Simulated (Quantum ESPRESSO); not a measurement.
# Ir in Quantum ESPRESSO: convergence with exchange q mesh

The system is Ir.

```
Ir
1.0
     0.00000    1.91560    1.91560
     1.91560    0.00000    1.91560
     1.91560    1.91560    0.00000
Ir
1
Direct
  0.00000 0.00000 0.00000
```

```yaml
Program: Quantum ESPRESSO 7.5
Task: single point
Functional: PBE0
Potentials_or_basis: SPMS 1.0 PBE
Cutoff: 830 eV
Density_cutoff: 3320 eV
k_mesh: 6 × 6 × 6
Occupations: fermi-dirac, width 0.05 eV
Spin: no spin polarisation
```

These are the settings of the first run; the series varies exchange q mesh, with any setting tied to it.

Hardware: 1 thread of Arm Neoverse V2, on a shared host.

```csv
exchange q mesh,"energy less the tightest run, at zero smearing (meV/atom)",SCF cycles,CPU time (s),peak memory (GiB)
1 × 1 × 1,-3638.65,52,42,0.05
2 × 2 × 2,-690.84,10,31,0.15
3 × 3 × 3,-251.11,42,520,0.27
6 × 6 × 6,0.00,9,670,0.35
```

Not settled before the last step: the energy (to 1 meV/atom). The tightest run that finished is the yardstick and may itself not be fully converged.

Caveat, for the tightest run too: the k mesh is coarse (spacing up to 0.47 Å⁻¹), so the values aren't converged, least of all with exact exchange. Spin-orbit coupling is left out, which matters for the levels of Ir.
